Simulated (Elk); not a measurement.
Wanted: the native input for an Elk 11.2.3 (patched build) run.

```yaml
Task: band structure
Functional: TB-mBJ
Potentials_or_basis: APW+lo
rgkmax: 8
k_mesh: 8 × 8 × 8
Occupations: fermi-dirac, width 0.05 eV
Spin: no spin polarisation
Band_path: G-X-W-K-G-L-U-W-L-K
Local_orbitals_added_to_the_species_files: "[\"S d\"]"
tasks: "[0, 21]"
Muffin-tin_radii: Hg 2.77, S 2.17 bohr
gmaxvr: 14
lmaxapw: 9
lmaxo: 8
nrmtscf: 1.5
nempty: 8
epsengy: 1e-05
maxscl: 120
mixtype: 1
beta0: 0.15
metagga: yes
```

The system is HgS.

```
Hg S
1.0
     0.00000    2.79076    2.79076
     2.79076    0.00000    2.79076
     2.79076    2.79076    0.00000
Hg S
1 1
Direct
  0.00000 0.00000 0.00000
  0.50000 0.50000 0.50000
```

Measurements of this composition are mostly on another form, of space group No. 152.

These files were run (other wordings do the same):

elk.in

```
tasks
  0
  21

xctype
  100 208 12

rgkmax
  8.0

gmaxvr
  14.0

lmaxapw
  9

lmaxo
  8

nrmtscf
  1.5

nempty
  8

epsengy
  1e-05

maxscl
  120

stype
  3

swidth
  0.001837466

mixtype
  1

beta0
  0.15

metagga
  .true.

plot1d
  10 80
  0.0 0.0 0.0
  0.5 0.0 0.5
  0.5 0.25 0.75
  0.375 0.375 0.75
  0.0 0.0 0.0
  0.5 0.5 0.5
  0.625 0.25 0.625
  0.5 0.25 0.75
  0.5 0.5 0.5
  0.375 0.375 0.75

sppath
  './'

avec
  0.00000000000 5.27378152819 5.27378152819
  5.27378152819 0.00000000000 5.27378152819
  5.27378152819 5.27378152819 0.00000000000

atoms
  2
  'Hg.in'
  1
  0.0000000000 0.0000000000 0.0000000000   0.000 0.000 0.000
  'S.in'
  1
  0.5000000000 0.5000000000 0.5000000000   0.000 0.000 0.000

ngridk
  8 8 8
```

Hg.in

```
 'Hg'                                       : spsymb
 'mercury'                                  : spname
  -80.0000                                  : spzn
   365653.2015                              : spmass
  0.223607E-06    2.7700    36.5968    700    : rminsp, rmt, rmaxsp, nrmt
  22                                        : nstsp
   1   0   1   2.00000  T                   : nsp, lsp, ksp, occsp, spcore
   2   0   1   2.00000  T
   2   1   1   2.00000  T
   2   1   2   4.00000  T
   3   0   1   2.00000  T
   3   1   1   2.00000  T
   3   1   2   4.00000  T
   3   2   2   4.00000  T
   3   2   3   6.00000  T
   4   0   1   2.00000  T
   4   1   1   2.00000  T
   4   1   2   4.00000  T
   4   2   2   4.00000  T
   4   2   3   6.00000  T
   4   3   3   6.00000  T
   4   3   4   8.00000  T
   5   0   1   2.00000  T
   5   1   1   2.00000  F
   5   1   2   4.00000  F
   5   2   2   4.00000  F
   5   2   3   6.00000  F
   6   0   1   2.00000  F
   1                                        : apword
    0.1500   0  F                           : apwe0, apwdm, apwve
   0                                        : nlx
   5                                        : nlorb
   0   2                                    : lorbl, lorbord
    0.1500   0  F                           : lorbe0, lorbdm, lorbve
    0.1500   1  F
   1   2                                    : lorbl, lorbord
    0.1500   0  F                           : lorbe0, lorbdm, lorbve
    0.1500   1  F
   2   2                                    : lorbl, lorbord
    0.1500   0  F                           : lorbe0, lorbdm, lorbve
    0.1500   1  F
   1   2                                    : lorbl, lorbord
    0.1500   0  F                           : lorbe0, lorbdm, lorbve
   -2.2710   0  T
   2   2                                    : lorbl, lorbord
    0.1500   0  F                           : lorbe0, lorbdm, lorbve
   -0.3442   0  T
```

S.in

```
 'S'                                        : spsymb
 'sulphur'                                  : spname
  -16.0000                                  : spzn
   58450.91931                              : spmass
  0.500000E-06    2.1700    35.5775    400    : rminsp, rmt, rmaxsp, nrmt
   7                                        : nstsp
   1   0   1   2.00000  T                   : nsp, lsp, ksp, occsp, spcore
   2   0   1   2.00000  T
   2   1   1   2.00000  T
   2   1   2   4.00000  T
   3   0   1   2.00000  F
   3   1   1   2.00000  F
   3   1   2   2.00000  F
   1                                        : apword
    0.1500   0  F                           : apwe0, apwdm, apwve
   0                                        : nlx
  4    : nlorb
   0   2                                    : lorbl, lorbord
    0.1500   0  F                           : lorbe0, lorbdm, lorbve
    0.1500   1  F
   1   2                                    : lorbl, lorbord
    0.1500   0  F                           : lorbe0, lorbdm, lorbve
    0.1500   1  F
   0   2                                    : lorbl, lorbord
    0.1500   0  F                           : lorbe0, lorbdm, lorbve
   -0.6346   0  T
   2   2
    0.3000   0  F
    0.3000   1  F
```

Potentials or basis: APW+lo.

Command:

```sh
$ OMP_NUM_THREADS=4 elk
```

Results of the run:

| Item | Value |
| --- | --- |
| Band gap along the path | none (metal or under the smearing width) |
| Density of states at the Fermi level | 0.37 states/eV per cell |

Caveat: this is a model potential without an energy functional, so only levels have meaning; spin-orbit coupling is left out, which moves the levels of the heavy elements.

It took 70 s on 4 threads of AMD EPYC 7R13 Processor (Zen 3), with other jobs on the host, peak memory 0.33 GiB.
